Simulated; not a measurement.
Crystal: Ga2O3.

```
Ga O
1.0
     2.31792    1.25813    4.47427
    -2.55099    1.42870    4.54915
     0.03118   -3.00436    4.61371
Ga O
4 6
Direct
  0.35532 0.35765 0.35486
  0.14258 0.14427 0.14809
  0.64685 0.64193 0.64522
  0.85929 0.85231 0.85450
  0.55159 0.94818 0.25058
  0.24989 0.55250 0.94857
  0.94469 0.25449 0.54970
  0.44761 0.05485 0.74695
  0.74922 0.44350 0.05594
  0.05295 0.75033 0.44558
```

Program: an electronic-structure code. Alike in all runs: potentials or basis built-in PAW; no spin polarisation; cell as given; smearing fermi-dirac 0.05 eV. Hardware: 4 threads of AMD EPYC 7571, with other jobs on the host.

Order these runs on this cell by their wall time, lowest first.
A. task single point; level PBE; k mesh 7 × 7 × 6; cutoff (eV) 250
B. task band structure; level r2SCAN; k mesh 7 × 7 × 6; cutoff (eV) 500; points for each segment of the path 10
C. task single point; level PBE; k mesh 4 × 4 × 4; cutoff (eV) 420

C (11 s), A (24 s), B (130 s).

Caveats: the cutoff lies under the one recommended for these potentials (some runs).
